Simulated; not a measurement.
## A point defect in Si

The calculation used DFT PBE, scalar-relativistic, plane waves, PAW. (420 eV cutoff, 3×3×3 k-mesh, Gaussian smearing of 0.01 eV, collinear spin in charge 0 alone)

Host crystal, relaxed:

```cif
data_structure
_symmetry_space_group_name_H-M 'P 1'
_symmetry_Int_Tables_number 1
_cell_length_a 3.8679
_cell_length_b 3.8679
_cell_length_c 3.8679
_cell_angle_alpha 60.000
_cell_angle_beta 60.000
_cell_angle_gamma 60.000
_cell_volume 40.92
loop_
_atom_site_label
_atom_site_type_symbol
_atom_site_fract_x
_atom_site_fract_y
_atom_site_fract_z
_atom_site_occupancy
Si1 Si 0.25000 0.25000 0.25000 1
Si2 Si 0.00000 0.00000 0.00000 1
```

Supercell of 8 atoms, rows in host cell vectors: -1 -1 1; 1 -1 -1; 1 -1 1. Atoms relax at the host's cell, keeping the symmetry that the supercell leaves at the site. The cell is small, so energies carry finite-size errors of tenths of an eV. The host's Kohn–Sham gap is 0.61 eV. Atoms are taken from and returned to the elements' standard states. Charged cells are corrected for image charges with the computed static dielectric tensor (mean 13.0) and aligned with the host's potential at far atoms (alignment terms reach 0.41 eV; the program doubts the alignment in some charges, where it is up to 0.41 eV). No band-filling term is added, and the Fermi level counts from the host's valence band top.

The defect is a foreign atom on a Si site at (0.250, 0.250, 0.250) of the host cell.

| charge | E_f at the valence band top (eV) | over the neutral state (eV) | moment (μB) | largest move (Å) | atoms near the site |
| --- | --- | --- | --- | --- | --- |
| +1 | 1.37 | 0.38 | 0.00 | 0.08 | 4 Si at 2.45 Å |
| 0 | 0.99 | 0.00 | 0.11 | 0.04 | 4 Si at 2.41 Å |
| -1 | 1.24 | 0.25 | 0.00 | 0.02 | 4 Si at 2.39 Å |

Among the charges computed the stable one is 0 at the valence band top, changing to -1 at 0.25 eV. In charge +1 the extra carrier would gain by moving to a band edge of the host, so it isn't bound in the gap. In charge +1, 0 the cell has partly filled bands: a level of the defect may be part filled, the carrier may sit in the host's bands, or levels may cross between the k points, so transitions that involve it are doubtful. Fractional moments come from partly filled bands of the small cell.

(1) Which element is it? Judge by the nearest distance in charge 0 and covalent radii.
A. B
B. F
C. Al
D. W
E. Rb

Results:

(1) C. The nearest neighbour is Si at 2.41 Å, and the summed covalent radii with Si are 2.32 Å for Al, 1.95 Å for B, 1.68 Å for F, 3.31 Å for Rb, 2.73 Å for W, so Al fits best. Bonds can miss such sums by a tenth of an ångström or more.

Run times: 6 of the runs behind this needed 0.58 to 3.5 s of wall time each (median 1.6 s), on 1 to 4 threads of AMD EPYC 7B13 (Zen 3) or Intel Xeon 6975P-C (Granite Rapids), where recorded. For example: PBE single point, 0.58 s on 4 threads; PBE relaxation (3 runs), 1.4 to 3.5 s each on 4 threads. Launch command of the longest: `dft run input.yaml --threads 4 --pin off --max-ram 10240MiB --backend cpu --events-out ev --progress --plain --runs-dir out`. The times give a sense of scale, and aren't a controlled comparison. Some machines were shared, and the program was a development build.
